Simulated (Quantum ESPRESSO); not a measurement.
LaMg3:

```
La Mg
1.0
     0.00000    3.74650    3.74650
     3.74650    0.00000    3.74650
     3.74650    3.74650    0.00000
La Mg
1 3
Direct
  0.00000 0.00000 0.00000
  0.75000 0.75000 0.75000
  0.25000 0.25000 0.25000
  0.50000 0.50000 0.50000
```

- Program: Quantum ESPRESSO 7.5
- Task: single point
- Functional: PBE
- Potentials or basis: SSSP 1.3 efficiency PBE
- Cutoff: 748 eV
- Density cutoff: 5987 eV
- k mesh: 6 × 6 × 6
- Occupations: fermi-dirac, width 0.05 eV
- Spin: no spin polarisation

On this cell: pressure 0.1 GPa; largest force zero by symmetry; band gap on the k mesh none (metal or under the smearing width).

The same run follows on a disturbed copy (atoms moved at random, drawn with an rms of 0.05 Å):

```
CELL_PARAMETERS angstrom
0.00000 3.74650 3.74650
3.74650 0.00000 3.74650
3.74650 3.74650 0.00000
ATOMIC_POSITIONS crystal
La 0.98852 0.00844 0.99761
Mg 0.75121 0.75412 0.74279
Mg 0.25725 0.25067 0.25085
Mg 0.49436 0.48848 0.52442
```

What does the disturbed cell give?

The energy (extrapolated to zero smearing) moves by +8.8 meV/atom; pressure 0.3 GPa; largest force 0.429 eV/Å; band gap on the k mesh none (metal or under the smearing width).

Forces in eV/Å, atoms in the order of the input:
```
La  -0.119  0.387  0.141
Mg   0.115 -0.006 -0.134
Mg   0.103 -0.167 -0.190
Mg  -0.098 -0.214  0.183
```

Stress tensor (GPa, compression positive):
```
 0.24 -0.04 -0.28
-0.04  0.30 -0.09
-0.28 -0.09  0.23
```

Of two timed runs behind this (PBE single point; inputs of 4 atoms), the shorter needed 2.9 min of wall time and the longer 7.5 min, on one thread of AMD EPYC 7R43 (Zen 3). Launch command of the longer: `OMP_NUM_THREADS=1 pw.x -in pw.in > pw.out`. The hosts were shared with other jobs, which can slow a run.
